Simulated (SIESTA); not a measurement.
Crystal: Nb3Au.

```
Au Nb
1.0
     5.21500    0.00000    0.00000
     0.00000    5.21500    0.00000
     0.00000    0.00000    5.21500
Au Nb
2 6
Direct
  0.50000 0.50000 0.50000
  0.00000 0.00000 0.00000
  0.00000 0.50000 0.25000
  0.00000 0.50000 0.75000
  0.50000 0.25000 0.00000
  0.75000 0.00000 0.50000
  0.50000 0.75000 0.00000
  0.25000 0.00000 0.50000
```

```yaml
Program: SIESTA 5.4.2
Task: single point
Functional: PBE
Potentials_or_basis: PseudoDojo 0.4 standard (PBE files)
Basis: DZP (energy shift 0.003 Ry; two zetas on semicore shells)
Grid_cutoff: 800 Ry
Energy_shift: 0.003 Ry
k_mesh: 5 × 5 × 5
Occupations: fermi-dirac, width 0.05 eV
Spin: no spin polarisation
```

On this cell: pressure 4.3 GPa; largest force zero by symmetry; band gap on the k mesh none (metal or under the smearing width).

The same run follows on a disturbed copy (atoms moved at random, drawn with an rms of 0.05 Å):

```
Au Nb
1.0
     5.21500    0.00000    0.00000
     0.00000    5.21500    0.00000
     0.00000    0.00000    5.21500
Au Nb
2 6
Cartesian
  2.5796 2.6192 2.5759
  -0.0112 0.0127 -0.0324
  0.0088 2.6338 1.2547
  0.0383 2.5645 3.8736
  2.6254 1.2900 0.0830
  3.8631 0.0223 2.6211
  2.6068 3.9365 0.0207
  1.2921 -0.0206 2.5858
```

Problem. What changes?

Solution. The energy (extrapolated to zero smearing) moves by +10.2 meV/atom; pressure 4.8 GPa; largest force 0.749 eV/Å; band gap on the k mesh none (metal or under the smearing width).

Forces on the atoms (eV/Å):
```
Au   0.407 -0.062  0.626
Au   0.114 -0.174  0.142
Nb  -0.260  0.014  0.213
Nb  -0.314  0.214  0.053
Nb  -0.196  0.404 -0.555
Nb   0.534 -0.117 -0.064
Nb   0.046 -0.451 -0.456
Nb  -0.330  0.172  0.037
```

Stress tensor (GPa, compression positive):
```
 4.76 -0.48 -0.02
-0.48  5.18 -0.02
-0.02 -0.02  4.40
```

Caveats: short orbitals over semicore shells can move pressures by several GPa; the basis of atomic orbitals isn't converged, which shifts pressures, moduli and gaps.

Timing: of two timed runs behind this (PBE single point; inputs of 8 atoms), the shorter needed 6.4 min of wall time and the longer 7 min, on one thread of Intel Xeon Platinum 8488C (Sapphire Rapids). Launch command: `siesta Nb3Au.fdf > Nb3Au.out 2>&1`. The hosts were shared with other jobs.
